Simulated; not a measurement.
Method: DFT PBE, scalar-relativistic, plane waves, PAW. Settings: cutoff 420 eV, Γ-centred meshes no coarser than 0.19 Å⁻¹ for metals and 0.3 Å⁻¹ for insulators (2π included), Gaussian smearing.

All energies are static (0 K, no zero-point motion). Larger cells and other orderings weren't all tried, so the list isn't exhaustive. For metals, differences of a few meV/atom aren't resolved. Spin–orbit coupling is left out. No run is spin-polarised.

8 distinct structures were compared, and only named types are asked about.

Q: Which is lower for BW₂, the fluorite or the CaCl2 structure, and by how much?

A: The CaCl2 structure, by 554 meV/atom. It takes 13.2 Å³/atom against 13.7.

Q: Which is lower for BW₂, the fluorite or the cadmium chloride structure, and by how much?

A: The cadmium chloride structure, by 474 meV/atom. It takes 13.1 Å³/atom against 13.7.

Q: Which is lower for BW₂, the CaCl2 or the cadmium chloride structure, and by how much?

A: The CaCl2 structure, by 80 meV/atom. It takes 13.2 Å³/atom against 13.1.

Time and hardware: 11 of the runs behind this (PBE cell relaxation) needed 21 s to 3.2 min of wall time each (median 41 s), on 1 to 2 threads of various Arm Neoverse and Intel Xeon processors (where recorded). Some hosts were shared, and the program was a development build.
